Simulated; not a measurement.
CaSb2:

```
Sb Ca
1.0
     4.69673    0.00000    0.00000
     0.00000    4.27080    0.00000
    -2.02930    0.00000    8.76930
Sb Ca
4 2
Direct
  0.95001 0.75000 0.38303
  0.04999 0.25000 0.61697
  0.19961 0.75000 0.98053
  0.80039 0.25000 0.01947
  0.59071 0.75000 0.71222
  0.40929 0.25000 0.28778
```

The cell is a database's computed one.

- Program: an electronic-structure code
- Task: relaxation of cell and atoms
- Functional: revPBE
- Dispersion: D4
- Potentials or basis: built-in PAW
- Cutoff: 420 eV (not typed: the program's choice for these potentials)
- k mesh: 6 × 6 × 3
- Occupations: fermi-dirac, width 0.05 eV
- Spin: no spin polarisation

At the start: volume 29.32 Å³/atom.

**Question.** Where does the relaxation end?

**Answer.** It ends after 16 steps and the volume is 28.33 Å³/atom (-3.4 %); space group P2_1/m (No. 11, to 0.05 Å).

Step by step:
```tsv
step	energy change (eV)	largest force (eV/Å)	volume (Å³)
1	0.0000	0.3705	175.90
2	-0.0231	0.2584	175.41
3	-0.0687	0.2597	172.34
4	-0.0701	0.3442	170.13
5	-0.0828	0.2768	171.44
6	-0.0978	3.0794	169.80
7	-0.1007	0.2484	170.42
8	-0.1015	0.2477	170.38
9	-0.1070	0.1388	170.03
10	-0.1077	0.1360	170.07
11	-0.1085	0.0644	170.06
12	-0.1087	0.0622	170.05
13	-0.1087	0.0550	170.04
14	-0.1088	0.0236	170.01
15	-0.1088	0.0091	170.00
16	-0.1079	0.0091	170.00
```

Final structure:
```cif
data_structure
_symmetry_space_group_name_H-M 'P 1'
_symmetry_Int_Tables_number 1
_cell_length_a 4.6041
_cell_length_b 4.2768
_cell_length_c 8.9363
_cell_angle_alpha 90.000
_cell_angle_beta 104.958
_cell_angle_gamma 90.000
_cell_volume 170.00
loop_
_atom_site_label
_atom_site_type_symbol
_atom_site_fract_x
_atom_site_fract_y
_atom_site_fract_z
_atom_site_occupancy
Sb1 Sb 0.94131 0.75000 0.37898 1
Sb2 Sb 0.05869 0.25000 0.62102 1
Sb3 Sb 0.23961 0.75000 0.98685 1
Sb4 Sb 0.76039 0.25000 0.01315 1
Ca1 Ca 0.60495 0.75000 0.71660 1
Ca2 Ca 0.39505 0.25000 0.28340 1
```

Caveat: the plane-wave basis is chosen anew once the cell has moved, so the energies of steps on either side of that aren't comparable; the PAW data sets come from PBE, with cores solved anew for the run's functional, which leaves a small shift of forces and pressure.

The revPBE+D4 cell relaxation behind this (6 atoms in its input) took 13 min of wall time on 2 threads of AMD EPYC 7571, with a peak memory of 0.66 GiB. The command was `dft run input.yaml --threads 2 --pin off --max-ram 5632MiB --backend cpu --events-out ev --progress --plain --runs-dir out`. The host was shared with other jobs. The program was a development build.
